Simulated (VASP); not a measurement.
# AlAs (F-43m) in VASP: further runs, part 3 of 3

VASP 6.6.1. Earlier steps stand in the parts before.

### Step 5. G0W0 quasiparticle levels, PBE

Input file POSCAR:

```
AlAs
1.0
    0.0000000000      2.8304000000      2.8304000000
    2.8304000000      0.0000000000      2.8304000000
    2.8304000000      2.8304000000      0.0000000000
As Al
1 1
Direct
    0.7500000000      0.7500000000      0.7500000000
    0.0000000000      0.0000000000      0.0000000000
```

Input file INCAR.step1:

```
  ALGO = Fast
  EDIFF = 1E-8
  ENCUT = 450
  GGA = PE
  ISMEAR = 0
  LASPH = True
  LCHARG = False
  LREAL = False
  LWAVE = True
  NELM = 80
  PREC = Accurate
  SIGMA = 0.01
```

Input file INCAR.step2:

```
  ALGO = Exact
  EDIFF = 1E-8
  ENCUT = 450
  GGA = PE
  ISMEAR = 0
  ISTART = 1
  LASPH = True
  LCHARG = False
  LOPTICS = True
  LREAL = False
  LWAVE = True
  NBANDS = 31
  NELM = 1
  PREC = Accurate
  SIGMA = 0.01
```

Input file INCAR.step3:

```
  ALGO = EVGW0
  EDIFF = 1E-8
  ENCUT = 450
  ENCUTGW = 100
  GGA = PE
  ISMEAR = 0
  ISTART = 1
  LASPH = True
  LCHARG = False
  LREAL = False
  LWAVE = False
  NBANDS = 31
  NBANDSGW = 12
  NELMGW = 1
  NOMEGA = 48
  PREC = Accurate
  PRECFOCK = Fast
  SIGMA = 0.01
```

Input file KPOINTS:

```
k-points
0
Gamma
  3 3 3
```

Potentials or basis: VASP PAW PBE potentials, release 64 (As_GW, Al_GW).

Launch:

```bash
$ cat potpaw_PBE.64/As_GW/POTCAR potpaw_PBE.64/Al_GW/POTCAR > POTCAR
$ cp INCAR.step1 INCAR
$ mpirun -np 1 vasp_std > vasp.out
$ cp INCAR.step2 INCAR
$ mpirun -np 1 vasp_std > vasp.out
$ cp INCAR.step3 INCAR
$ mpirun -np 1 vasp_std > vasp.out
```

OUTCAR:

```text
EDIFF = 1E-8
   ENCUT = 450
   ENCUTGW = 100
   GGA = PE
   ISMEAR = 0
   ISTART = 1
   LASPH = True
   LREAL = False
   NELMGW = 1
   PREC = Accurate
   PRECFOCK = Fast

 Found      4 irreducible k-points:

 Following reciprocal coordinates:
            Coordinates               Weight
  0.000000  0.000000  0.000000      1.000000
  0.333333  0.000000  0.000000      8.000000
  0.333333  0.333333  0.000000      6.000000
 -0.333333  0.333333  0.000000     12.000000
   k-points           NKPTS =      4   k-points in BZ     NKDIM =     27   number of bands    NBANDS=     31
   number of dos      NEDOS =    301   number of ions     NIONS =      2
   total plane-waves  NPLWV =  21952
   dimension x,y,z NGX =    28 NGY =   28 NGZ =   28
   dimension x,y,z NGXF=    56 NGYF=   56 NGZF=   56
   ions per type =               1   1
   NGX,Y,Z   is equivalent  to a cutoff of  11.63, 11.63, 11.63 a.u.
   NGXF,Y,Z  is equivalent  to a cutoff of  23.26, 23.26, 23.26 a.u.
 SYSTEM =  unknown system
   PREC   = accura    normal or accurate (medium, high low for compatibility)
   ISTART =      1    job   : 0-new  1-cont  2-samecut
   ICHARG =      0    charge: 1-file 2-atom 10-const
   ISPIN  =      1    spin polarized calculation?
   LNONCOLLINEAR =      F non collinear calculations
   LSORBIT =      F    spin-orbit coupling
   LASPH  =      T    aspherical Exc in radial PAW
   ENCUT  =  450.0 eV  33.07 Ry    5.75 a.u.   6.92  6.92  6.92*2*pi/ulx,y,z
   NELM   =     60;   NELMIN=  2; NELMDL=  0     # of ELM steps
   EDIFF  = 0.1E-07   stopping-criterion for ELM
   LREAL  =      F    real-space projection
   EDIFFG = 0.1E-06   stopping-criterion for IOM
   NSW    =      0    number of steps for IOM
   IBRION =     -1    ionic relax: 0-MD 1-quasi-New 2-CG
   NFREE  =      0    steps in history (QN), initial steepest desc. (CG)
   ISIF   =      0    stress and relaxation
   ISYM   =      3    0-nonsym 1-usesym 2-fastsym
   POTIM  = 0.5000    time-step for ionic-motion
   TEBEG  =    0.0;   TEEND  =   0.0 temperature during run
   PSTRESS=    0.0 pullay stress
   NELECT =       8.0000    total number of electrons
   NUPDOWN=      -1.0000    fix difference up-down
   EMIN   =  10.00;   EMAX   =-10.00  energy-range for DOS
   EFERMI =   0.00;   METHOD = LEGACY
   ISMEAR =     0;   SIGMA  =   0.01  broadening in eV -4-tet -1-fermi 0-gaus
   EFERMI_NEDOS =   21; number of points for ismear=-14 and -15
   IALGO  =     38    algorithm
   IMIX   =      4    mixing-type and parameters
     AMIX     =   0.40;   BMIX     =  1.00
     AMIX_MAG =   1.60;   BMIX_MAG =  1.00
  volume/ion in A,a.u.               =      22.67       153.02
  Fermi-wavevector in a.u.,A,eV,Ry     =   0.918150  1.735052 11.469706  0.843000
  Thomas-Fermi vector in A             =   2.043199
   LORBIT       =      0    0 simple, 1 ext, 2 COOP (PROOUT), +10 PAW based schemes
   GGA     = PE    functional components
   LHFCALC =     T    Hartree Fock is set to
   PRECFOCK=fast      Normal, Fast or Accurate (Low or Medium for compatibility)
   ENCUT4O =  -1.0   cutoff for four orbital integrals eV
   NKREDX  =     1    reduce k-point grid by
   NKREDY  =     1    reduce k-point grid by
   NKREDZ  =     1    reduce k-point grid by
   AEXX    =    1.0000 exact exchange contribution
   HFSCREEN=    0.0000 screening length (either q_TF or 0.3 A-1)
   HFSCREENC=   0.0000 screening length for correlation (either q_TF or 0.3 A-1)
   ENCUTFOCK=  -1.0 apply spherical cutoff to Coloumb kernel
   IVDW    =     0    specifies the selected vdW correction
   LEPSILON=     F    determine dielectric tensor
   LRPA    =     F    only Hartree local field effects (RPA)
   LRPAFORCE           =     F    calculate RPA forces
   ENCUTGW             = 100.0    cutoff for response function in eV
   ENCUTGWSOFT         =  80.0    soft cutoff for Coulomb kernel in GW response function in eV
   ENCUTLF             =  -1.0    cutoff for local field effects
   NELMGW              =     1    number of iterations in solving QP/BSE equation
   NELMHF              =     1    number of iterations in the inner HF iteration
   NKREDLFX            =     1    NKREDLFY  =   1   NKREDLFZ  =   1
 non-spin polarized calculation
 Gauss-broadening in eV      SIGMA  =   0.01
  energy-cutoff  :      450.00
  volume of cell :       45.35
 maximum number of plane-waves:      1002
  NGX = 16; NGY = 16; NGZ = 16
   NGX = 13   NGY = 13   NGZ = 13
 maximum number of plane-waves:       113
 NGX is ok and might be reduce to    14

 QP shifts <psi_nk| G(iteration)W_0 |psi_nk>: iteration 1
 for sc-GW calculations column KS-energies equals QP-energies in previous step
 and V_xc(KS)=  KS-energies - (<T + V_ion + V_H > + <T+V_H+V_ion>^1  + <V_x>^1)

 k-point   1 :       0.0000    0.0000    0.0000
  band No.  KS-energies  QP-energies   sigma(KS)   V_xc(KS)     V^pw_x(r,r')   Z            occupation Imag(sigma)

      1      -8.3335      -8.6216     -11.2751     -10.8836     -17.8583       0.7360       2.0000       1.2746
      2       3.5352       3.4216     -11.4429     -11.2966     -13.6193       0.7767       2.0000       0.0845
      3       3.5352       3.4216     -11.4429     -11.2966     -13.6193       0.7767       2.0000       0.0845
      4       3.5352       3.4216     -11.4429     -11.2966     -13.6193       0.7767       2.0000       0.0845
      5       5.5669       6.3495      -8.9060      -9.9194      -5.1830       0.7722       0.0000      -0.0854
      6       7.7457       8.2652      -8.4443      -9.1275      -4.4303       0.7604       0.0000      -0.1086
      7       7.7457       8.2652      -8.4443      -9.1275      -4.4303       0.7604       0.0000      -0.1086
      8       7.7457       8.2652      -8.4443      -9.1275      -4.4303       0.7604       0.0000      -0.1086
      9      12.3652      12.5601      -7.1927      -7.4384      -2.1530       0.7929       0.0000      -0.3552
     10      12.4762      13.0768      -8.2763      -9.0745      -3.6484       0.7524       0.0000      -0.2137
     11      12.4762      13.0768      -8.2763      -9.0745      -3.6484       0.7524       0.0000      -0.2137
     12      14.9039      15.1726      -7.2126      -7.5650      -1.9594       0.7625       0.0000      -0.5439
[... 36 lines left out ...]
      1      -6.4707      -6.5468     -11.8483     -11.7396     -17.8755       0.6995       2.0000       0.8605
      2      -1.5717      -1.9530     -10.4973      -9.9715     -13.9439       0.7252       2.0000       0.2321
      3      -0.0239      -0.4089     -10.1700      -9.6573     -12.8616       0.7510       2.0000       0.1496
      4       1.9771       1.7278     -10.9784     -10.6486     -13.3800       0.7560       2.0000       0.1034
      5       6.0685       6.4223      -7.8875      -8.3442      -4.1209       0.7748       0.0000      -0.0868
      6       9.8457      10.3974      -8.7197      -9.4415      -4.5482       0.7643       0.0000      -0.1733
      7      10.7797      11.3665      -8.5327      -9.3165      -3.8466       0.7486       0.0000      -0.2397
      8      11.0997      11.7392      -8.7012      -9.5561      -3.9735       0.7480       0.0000      -0.2511
      9      11.4261      11.9911      -8.5137      -9.2668      -3.8189       0.7503       0.0000      -0.2477
     10      12.3724      12.8794      -8.1984      -8.8635      -3.5306       0.7621       0.0000      -0.2747
     11      17.8105      18.2134      -7.4870      -8.0199      -2.0343       0.7559       0.0000      -0.6968
     12      18.2421      18.6463      -7.6162      -8.1484      -2.0993       0.7596       0.0000      -0.7650
```

It took 11 s on 1 thread of Intel Xeon 6975P-C (Granite Rapids), shared host; peak memory 0.27 GiB.

The run converged, but some of its settings lie outside the range that counts as converged, so its numbers aren't taken as properties of the crystal.

What came out:

```
Band gap on the k mesh, mean-field level : 1.92 eV, indirect (least direct gap 2.03 eV)
Quasiparticle gap                        : 2.33 eV
Least direct quasiparticle gap           : 2.93 eV
```

Caveat: the k mesh is coarse (spacing up to 0.64 Å⁻¹), so the values aren't converged; bands, screening cutoff and mesh are small and nothing is extrapolated, so the quasiparticle values aren't converged; an odd mesh through Γ misses points on the zone boundary, where band edges often lie.
